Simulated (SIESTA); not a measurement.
NiPt:

```
Pt Ni
1.0
     1.35360    0.78150    4.22965
    -1.35360    0.78150    4.22965
     0.00000   -1.56300    4.22965
Pt Ni
1 1
Direct
  0.50000 0.50000 0.50000
  0.00000 0.00000 0.00000
```

The cell comes from a database or a generator and needn't be the stable form of this composition.

```yaml
Program: SIESTA 5.4.2
Task: single point
Functional: PBEsol
Potentials_or_basis: PseudoDojo 0.4 standard (PBEsol files)
Basis: DZP (energy shift 0.003 Ry; two zetas on semicore shells)
Grid_cutoff: 800 Ry
Energy_shift: 0.003 Ry
k_mesh: 11 × 11 × 11
Occupations: fermi-dirac, width 0.05 eV
Spin: collinear spin, ferromagnetic start
Starting_moments: "[0.0, 1.0] μB"
```

On this cell: pressure -6.4 GPa; largest force under 0.003 eV/Å; net moment 1.05 μB per cell; site moments Pt +0.22; Ni +0.83 μB; band gap on the k mesh none (metal or under the smearing width).

The same run follows on a disturbed copy (atoms moved at random, drawn with an rms of 0.05 Å):

```xyz
2
Lattice="1.3536 0.7815 4.2296 -1.3536 0.7815 4.2296 0.0000 -1.5630 4.2296" Properties=species:S:1:pos:R:3 pbc="T T T"
Pt   -0.0414   -0.0094    6.3333
Ni    0.0299    0.0215   -0.0215
```

**Question.** What changes?

**Answer.** The energy (extrapolated to zero smearing) moves by +4.4 meV/atom; pressure -6.1 GPa; largest force 0.256 eV/Å; net moment 1.05 μB per cell; site moments Pt +0.22; Ni +0.83 μB; band gap on the k mesh none (metal or under the smearing width).

Forces in eV/Å, atoms in the order of the input:
```
Pt   0.202  0.086 -0.130
Ni  -0.202 -0.086  0.130
```

Stress tensor (GPa, compression positive):
```
-6.35  0.05 -0.20
 0.05 -6.45 -0.24
-0.20 -0.24 -5.49
```

Caveats: short orbitals over semicore shells can move pressures by several GPa; the basis of atomic orbitals isn't converged, which shifts pressures, moduli and gaps.

Cost: of two timed runs behind this (PBEsol single point; inputs of 2 atoms), the shorter took 4.3 min of wall time and the longer 4.6 min, on one thread of Arm Neoverse V1. Launch command of the longer: `siesta NiPt.fdf > NiPt.out 2>&1`. The hosts were shared with other jobs, which can slow a run.
